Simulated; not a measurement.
## Li3Sb: the effect of functional

Li3Sb:

```
Sb Li
1.0
     0.00000    3.25050    3.25050
     3.25050    0.00000    3.25050
     3.25050    3.25050    0.00000
Sb Li
1 3
Direct
  0.00000 0.00000 0.00000
  0.25000 0.25000 0.25000
  0.75000 0.75000 0.75000
  0.50000 0.50000 0.50000
```

The cell comes from a database or a generator and needn't be the stable form of this composition.

The cell isn't the ideal one: volume scaled by 0.98.

Alike in all runs:

- Program: an electronic-structure code
- Task: single point
- Potentials or basis: all-electron LAPW, scalar-relativistic
- Basis error allowed: 0.002 eV/atom
- k mesh: 7 × 7 × 7
- Occupations: fermi-dirac, width 0.05 eV
- Spin: no spin polarisation

Problem. One run gave: gap on the mesh 0.81 eV; pressure -0.2 GPa. Which functional did it use?
A. r2SCAN
B. PBEsol
C. LDA

Solution. B.

```tsv
functional	cutoff	gap on the mesh (eV)	pressure (GPa)
LDA	141 eV (chosen from the basis error)	0.84	-1.8
PBEsol	141 eV (chosen from the basis error)	0.81	-0.2
r2SCAN	140 eV (chosen from the basis error)	1.21	0.7
```

Caveats: spin-orbit coupling is left out, which moves the levels of the heavy elements; an odd mesh through Γ misses points on the zone boundary, where band edges often lie.

Wall-clock times with 4 atoms in the input: LDA single point, 1.1 s; PBEsol single point, 1.2 s; r2SCAN single point, 1.7 s. They ran on 2 threads of Intel Xeon 6975P-C (Granite Rapids). This isn't a like-for-like benchmark. The hosts were shared, and the program was a development build.
